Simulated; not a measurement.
**Calculated gradients around a point defect for CaBr2 with hydrogen replacing Br**

Defect: hydrogen replacing Br, neutral cell, 24 atoms; a supercell of CaBr2 (space group Pnnm) built from a computed structure from the Materials Project (it need not be an observed phase), with all atoms left at the host's positions.

Space group Cm (No. 8); a = 19.1807, b = 8.7315, c = 13.3099 Å, β = 133.94°.

```
site  Wyckoff  site symmetry       x       y       z
 Ca1       2a              m  0.0000  0.0000  0.0000
 Ca2       2a              m  0.0000  0.5000  0.0000
 Ca3       2a              m  0.5000  0.0000  0.5000
 Ca4       2a              m  0.0000  0.0000  0.5000
 Ca5       4b              1  0.7500  0.7500  0.0000
 Ca7       4b              1  0.2500  0.7500  0.5000
   H       2a              m  0.8363  0.0000  0.9740
Br10       2a              m  0.8363  0.5000  0.9740
Br11       2a              m  0.3363  0.0000  0.4740
Br12       2a              m  0.8363  0.0000  0.4740
Br13       2a              m  0.6637  0.0000  0.0260
Br14       2a              m  0.6637  0.5000  0.0260
Br15       2a              m  0.6637  0.5000  0.5260
Br16       2a              m  0.1637  0.5000  0.5260
Br17       4b              1  0.9137  0.7500  0.3015
Br19       4b              1  0.4137  0.7500  0.8015
Br21       4b              1  0.5863  0.7500  0.6985
Br23       4b              1  0.0863  0.7500  0.1985
```

One atom of each set is listed; the run and its k-mesh use a cell of 24 atoms with edges of 10.54, 10.54, 10.54 Å.

Computed with an electronic-structure code: DFT, PBE, plane waves and PAW, scalar-relativistic, 420 eV cutoff, Γ-centred 3×3×3 k-points, Fermi–Dirac smearing 0.01 eV.

C_Q = eQV_zz/h, which is 24.18 MHz for Q = 1 b and V_zz = 10²¹ V/m²; η = (V_xx − V_yy)/V_zz.

Moments used: Q(2H) = 2.858 mb; Q(43Ca) = -40.80 mb; Q(79Br) = 308.7 mb.

The last gradient column comes from a run on the pure host: its own cell of 6 atoms at the same lattice, PBE, 5×5×8 k-points, atoms as given. Small differences can come from the two k-meshes.

(1) What gradients do the nuclei at and around the defect feel?

Results:

(1) The run is not spin-polarised.

```csv
site,atoms alike,distance (Å),V_zz (10²¹ V/m²),η,C_Q (MHz),V_zz (η) in the pure host
H,1,0.00,-0.068,0.58,-0.005,Br -12.16 (0.51)
Ca5,2,2.90,1.00,0.59,-0.989,-0.61 (0.24)
Ca1,1,2.91,1.19,0.86,-1.18,-0.61 (0.24)
Br13,1,3.82,-12.48,0.52,-93.2,-12.16 (0.51)
Br21,2,4.10,-12.20,0.52,-91.1,-12.16 (0.51)
Br23,2,4.10,-12.05,0.50,-90.0,-12.16 (0.51)
Br17,2,4.12,-12.21,0.52,-91.1,-12.16 (0.51)
Br19,2,4.12,-12.15,0.50,-90.7,-12.16 (0.51)
Br10,1,4.37,-12.28,0.51,-91.7,-12.16 (0.51)
Ca7,2,5.73,-0.62,0.23,0.609,-0.61 (0.24)
Br11,1,6.91,-12.13,0.51,-90.6,-12.16 (0.51)
```

The nearest sites are listed, then the nearest (where missing) and the farthest of each element: 11 of 18 sites, with |V_zz| up to 12.56 on the others.

Against the pure host, among the host's own atoms, the gradient tensor moves most on Ca5 at 2.90 Å, by 0.96 along its most changed direction (V_zz from -0.61 to 1.00, now along another axis); on Br11, the farthest listed (6.91 Å), it moves by 0.03. On Ca5 and Ca1 the largest value lies along another axis than in the host, so the two V_zz can't be compared directly.

The impurity has 3 Ca at 2.90–2.91 Å.

The defect repeats with the cell of 24 atoms, so it feels its images. Br10, Ca7 and Br11 lie about as near to a second image as to the first, so V_zz and η there (zeros too) aren't those beside a lone defect. The neighbours have not yet relaxed around the defect (largest force 0.64 eV/Å), and relaxing can change the values around it severalfold. Where η is near 1 the sign of V_zz means little.

Time and hardware: of two timed runs behind this (inputs of 6 to 24 atoms), the shorter took 45 s of wall time and the longer 97 s, on one thread of Arm Neoverse N1 or Intel Xeon Platinum 8488C (Sapphire Rapids). Launch command: `dft run input.yaml --threads 1 --pin off --max-ram 3072MiB --backend cpu --events-out ev --progress --plain --runs-dir out`. The machines were shared, and the program was a development build.
